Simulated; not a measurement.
Runs of the program on LiBr. Symmetry: Fm-3m, No. 225, cubic system. Conventional cell: a = 5.501 Å, b = 5.501 Å, c = 5.501 Å, α = 90.00°, β = 90.00°, γ = 90.00°. Br (site symmetry m-3m) is surrounded by 6 Li at 2.75 Å. Around Li (site symmetry m-3m) lie 6 Br at 2.75 Å.

```csv
task,level,potentials or basis,spin,cutoff (eV),smearing,basis error allowed,gap on the mesh (eV),pressure (GPa)
single point,PBEsol,"all-electron LAPW, scalar-relativistic",off,141,gaussian 0.1 eV,0.001 eV/atom,4.76,(a)
single point,BLYP,"all-electron LAPW, scalar-relativistic",off,142,gaussian 0.05 eV,0.001 eV/atom,5.09,1.7
single point,RPBE,"all-electron LAPW, scalar-relativistic",off,141,gaussian 0.02 eV,0.001 eV/atom,(b),1.7
single point,LDA,"all-electron LAPW, scalar-relativistic","collinear, ferromagnetic start",142,gaussian 0.05 eV,0.001 eV/atom,4.64,-2.8
electron localisation function,PBEsol+D4,all-electron PAW datasets made for the crystal,off,180,gaussian 0.05 eV,-,4.76,-1.9
```

Alike in all rows: cell as given; k mesh 8 × 8 × 8.

**Question.** Fill in the values left out.

**Answer.** (a) -1.3; (b) 5.16.

Caveats: the starting moments weren't kept (some runs).

A k mesh can miss the band edges, and the runs leave out spin-orbit coupling on Br.

The runs don't all hold the same shells in valence.

Runs at the PBE level aren't shown here.

Run times: 5 timed runs behind this (inputs of 2 atoms) took 2.4 to 8 s of wall time each (median 2.9 s), on one thread of Arm Neoverse V1. Among them: BLYP single point, 2.9 s; RPBE single point, 2.9 s; PBEsol single point, 3.3 s; LDA single point, 8 s. This isn't a like-for-like benchmark. The hosts were shared, and the program was a development build.
